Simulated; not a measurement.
# How much do the gradients of Rb₃NaW₂O₈ depend on the method?

Cell: a computed structure from the Materials Project (it need not be an observed phase), taken as it stands.

Space group P-3m1 (No. 164); a = 6.3581, c = 8.0229 Å, γ = 120.00°.

| site | Wyckoff | site symmetry | x | y | z |
| --- | --- | --- | --- | --- | --- |
| Rb1 | 1b | -3m. | 0.0000 | 0.0000 | 0.5000 |
| Rb2 | 2d | 3m. | 0.6667 | 0.3333 | 0.1686 |
| Na | 1a | -3m. | 0.0000 | 0.0000 | 0.0000 |
| W | 2d | 3m. | 0.6667 | 0.3333 | 0.7237 |
| O7 | 6i | .m. | 0.8215 | 0.6430 | 0.8046 |
| O13 | 2d | 3m. | 0.6667 | 0.3333 | 0.4986 |

One atom of each set is listed.

First run. Method: Kohn–Sham DFT, PBE, plane waves and PAW, scalar-relativistic, 420 eV cutoff, Γ-centred 4×4×3 k-points, Fermi–Dirac smearing 0.02 eV.

```
site  V_zz (10²¹ V/m²)     η
 Rb1             -4.55  0.00
 Rb2             -2.01  0.00
  Na             -0.41  0.00
   W             -8.14  0.00
  O7              1.49  0.53
 O13              0.78  0.00
```

Second run. The same atoms and settings, except that spin–orbit coupling is included (fully relativistic PAW files).

Task: What does the second run give?

Result: 

```json
{"site": "Rb1", "V_zz": "-4.54", "η": "0.00", "change of V_zz": "+0.01"}
{"site": "Rb2", "V_zz": "-2.02", "η": "0.00", "change of V_zz": "-0.01"}
{"site": "Na", "V_zz": "-0.41", "η": "0.00", "change of V_zz": "0.00"}
{"site": "W", "V_zz": "-8.26", "η": "0.00", "change of V_zz": "-0.12"}
{"site": "O7", "V_zz": "1.51", "η": "0.51", "change of V_zz": "+0.02"}
{"site": "O13", "V_zz": "0.80", "η": "0.00", "change of V_zz": "+0.02"}
```

The largest change of V_zz is on W, from -8.14 to -8.26. In per cent, |V_zz| changes by 0 on Rb, +1 on W, +1 to +3 on O (all sites that start above 0.5).

For the first run: The largest force is 1.2 eV/Å, so the atoms aren't at the calculated equilibrium and relaxing them would move these values.
For the second run: The largest force is 1.3 eV/Å, so the atoms aren't at the calculated equilibrium and relaxing them would move these values.

Cost: of two timed runs behind this (inputs of 14 atoms), the shorter took 13 s of wall time and the longer 81 s, on one thread of Intel Xeon Platinum 8375C (Ice Lake). Launch command: `dft run input.yaml --threads 1 --pin off --max-ram 2560MiB --backend cpu --events-out ev --progress --plain --runs-dir out`. The hosts were shared, and the program was a development build.
